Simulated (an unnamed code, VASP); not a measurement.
Two plane-wave programs on BeSe

Contents of INCAR:

```
SYSTEM = BeSe
PREC = Accurate
ENCUT = 520
EDIFF = 1E-7
ISMEAR = 0
SIGMA = 0.05
LREAL = .FALSE.
LASPH = .TRUE.
NELM = 60
ALGO = Normal
ISIF = 2
LWAVE = .FALSE.
LCHARG = .FALSE.
GGA = PE
NBANDS = 11
```

KPOINTS

```
Automatic mesh
0
G
  8 8 8
  0 0 0
```

The input POSCAR:

```
BeSe
1.0
    0.0000000000      2.7568125000      2.5350000000
    2.7568125000      0.0000000000      2.5350000000
    2.7568125000      2.7568125000      0.0000000000
Be Se
1 1
Direct
    0.0000000000      0.0000000000      0.0000000000
    0.7500000000      0.7500000000      0.7500000000
```

Input for the unnamed code:

```yaml
crystal:
  lattice:
    - [0.0, 2.7568125, 2.535]
    - [2.7568125, 0.0, 2.535]
    - [2.7568125, 2.7568125, 0.0]
  atoms:
    - { symbol: Be, position: [0.0, 0.0, 0.0] }
    - { symbol: Se, position: [0.75, 0.75, 0.75] }
basis:
  ecutwfc: 420
kpoints:
  mp_grid: { grid: [8, 8, 8] }
hamiltonian:
  xc: pbe
scf:
  occupations: { method: gaussian, width: 0.05 }
output:
  forces: true
  stress: true
  eigenvalues: true
```

Change from the starting cell: strain +0.0875 x Voigt [1, 1, 0, 0, 0, 0], atoms carried along.

Alike in both runs: task single point; functional PBE; k mesh 8 × 8 × 8; occupations gaussian, width 0.05 eV; no spin polarisation.

|  | VASP | unnamed code |
| --- | --- | --- |
| version | VASP 6.6.1 | unnamed code |
| potentials or method | VASP PAW PBE potentials, release 64 (Be, Se) | scalar-relativistic, plane waves, PAW |
| plane-wave cutoff (eV) | 520 | 420 |
| valence electrons in the cell | 8 | 18 |

```tsv
	VASP	unnamed code	unnamed code less VASP
gap on the k mesh at the Fermi level (eV)	2.35	2.35	+0.008
least direct gap on the mesh (eV)	3.22	3.22	0.000
pressure (GPa)	-6.3	-6.5	-0.11
largest component of the traceless stress (GPa)	3.54	3.56	+0.011
```

The two sets of potentials don't hold the same shells in valence.

A k mesh can miss the band edges.

Run times:

- unnamed code: 2 s of wall time on 1 thread (processor not recorded), started by `dft run input.yaml --threads 1 --pin off --max-ram 1228MiB --backend cpu --events-out ev --progress --plain --runs-dir out`.

Each run was timed once on a shared host, so it is rough. A time includes anything else that the run computed. The unnamed code was a development build.
